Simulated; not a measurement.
MoW: the effect of functional

The system is MoW.

```xyz
2
Lattice="1.5470 -2.1887 0.0000 1.5470 2.1887 0.0000 0.0000 0.0000 4.3950" Properties=species:S:1:pos:R:3 pbc="T T T"
W     1.5470    0.0000    2.1975
Mo    0.0000    0.0000    0.0000
```

The cell comes from a database or a generator and needn't be the stable form of this composition.

The cell isn't the ideal one: volume scaled by 0.94.

Alike in all runs:

```yaml
Program: an electronic-structure code
Task: single point
Potentials_or_basis: built-in PAW
k_mesh: 10 × 10 × 6
Occupations: fermi-dirac, width 0.05 eV
Spin: no spin polarisation
```

Problem. One run gave: pressure 13.8 GPa. Which functional did it use?
A. r2SCAN
B. LDA
C. PBEsol

Solution. C.

| functional | cutoff | pressure (GPa) |
| --- | --- | --- |
| LDA | 420 eV (not typed: the program's choice for these potentials) | 8.0 |
| PBEsol | 420 eV (not typed: the program's choice for these potentials) | 13.8 |
| r2SCAN | 500 eV (not typed: the program's choice for these potentials) | 19.7 |

Caveats: the PAW data sets come from PBE, with cores solved anew for the run's functional, which leaves a small shift of forces and pressure.

Wall-clock times with 2 atoms in the input: LDA single point, 3 s; PBEsol single point, 4.9 s; r2SCAN single point, 6.2 s. They ran on one thread of Intel Xeon at 2.3 GHz. Each time covers all that its run computed. The hosts were shared, so the times are rough. The program was a development build.
